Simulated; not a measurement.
**Mo-97 nuclear quadrupole resonance in Mo₃Se₄**

Cell: a structure deposited in the COD, atoms as given.

Space group R-3:H (No. 148); a = 9.5450, c = 11.2100 Å, γ = 120.00°.

| site | Wyckoff | site symmetry | x | y | z |
| --- | --- | --- | --- | --- | --- |
| Mo | 18f | 1 | 0.8290 | 0.8479 | 0.3940 |
| Se7 | 18f | 1 | 0.9621 | 0.6724 | 0.4171 |
| Se13 | 6c | 3. | 0.0000 | 0.0000 | 0.2137 |

One atom of each set is listed; the run and its k-mesh use a cell of 14 atoms with edges of 6.66, 6.66, 6.66 Å.

All values are calculated (DFT, PBE, plane waves and PAW, scalar-relativistic, 420 eV cutoff, Γ-centred 5×5×5 k-points, Fermi–Dirac smearing 0.02 eV), not measured.

Mo-97: I = 5/2, Q = 255.0 mb (year-2017 value). Static lattice, zero field.

Problem. At which frequencies do the Mo-97 NQR lines lie?

Solution. For I = 5/2 and η = 0 the lines are 3|C_Q|/20 and twice that; η pulls their ratio below 2. At large η the states mix, and weaker lines appear at sums of the main ones; lines under 5 % of the strongest are left out.

| site | atoms | V_zz (10²¹ V/m²) | C_Q (MHz) | η | line frequencies (MHz) |
| --- | --- | --- | --- | --- | --- |
| Mo | 6 | 3.00 | 18.5 | 0.85 | 4.44, 5.02, 9.46 |

Problem. And for 95Mo (I = 5/2, Q = -22.00 mb) on Mo?

Solution. C_Q scales with Q to -1.60 MHz, with lines at 0.383, 0.433, 0.816 MHz.

The values hang on the deposited positions: relaxing the atoms moves V_zz on Mo from 3.00 to 3.54. With no gap above 0.1 eV, as in a metal, the gradients can converge slowly in k. Without spin–orbit coupling (the program notes it for Mo) the gradients can shift by some per cent, and by up to a factor of two, as the program warns.

Time and hardware: of two timed runs behind this (inputs of 14 atoms), the shorter took 20 s of wall time and the longer 74 s, on 4 threads of Intel Xeon Platinum 8259CL (Skylake/Cascade Lake). Launch command: `dft run input.yaml --threads 4 --pin off --max-ram 8192MiB --backend cpu --events-out ev --progress --plain --runs-dir out`. The hosts were shared, and the program was a development build.
